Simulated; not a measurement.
# HfTe2 under changes of volume

One of the cells (32.358 Å³/atom); the others are scaled copies at fixed shape and fractional positions:

```
Hf Te
1.0
     3.99240    0.00000    0.00000
    -1.99620    3.45752    0.00000
     0.00000    0.00000    7.03236
Hf Te
1 2
Direct
  0.00000 0.00000 0.00000
  0.66667 0.33333 0.75270
  0.33333 0.66667 0.24730
```

The cell is a database's computed one.

| Item | Value |
| --- | --- |
| Program | unnamed code |
| Functional | PBE |
| Potentials or basis | PseudoDojo standard (PBE files) |
| Cutoff | 1088 eV |
| Density cutoff | 4354 eV |
| k mesh | 8 × 8 × 4 |
| Occupations | fermi-dirac, width 0.1 eV |
| Spin | spin-orbit coupling, no magnetisation |

```csv
volume (Å³/atom),energy over the lowest point (meV/atom),pressure (GPa),largest force (eV/Å)
30.416,33.21,4.9,0.936
31.063,16.59,3.3,0.682
31.711,5.87,1.9,0.446
32.358,0.51,0.7,0.227
33.005,0.00,-0.5,0.023
33.652,3.89,-1.5,0.167
34.299,?,?,?
```

Q: What does the run at 34.299 Å³/atom give?

A: Energy over the lowest point 11.78 meV/atom; pressure -2.4 GPa; largest force 0.344 eV/Å.

Worked out: A Birch-Murnaghan fit of order 3 (a polynomial in V^(-2/3)) to the other rows has its minimum at 32.75 Å³/atom with B0 = V·E''(V) = 57 GPa and B' = 3.9 at fixed shape and positions, which overstates the stiffness. It gives 11.77 meV/atom at 34.299 Å³/atom, against the run's 11.78, and -dE/dV = -2.4 GPa, against -2.4.

Energies are extrapolated to zero smearing.

Caveats: this functional lacks dispersion, which binds the layers, so the pressure and a relaxed spacing across them are unreliable.

Cost: 7 timed runs behind this (PBE single point with spin-orbit coupling; inputs of 3 atoms) needed 70 s to 2 min of wall time each (median 82 s), on 2 threads of Intel Xeon Platinum 8175M (Skylake/Cascade Lake). Launch command: `dft run input.yaml --threads 2 --pin off --max-ram 5120MiB --backend cpu --events-out ev --progress --plain --runs-dir out`. The hosts were shared, so the times are rough. The program was a development build.
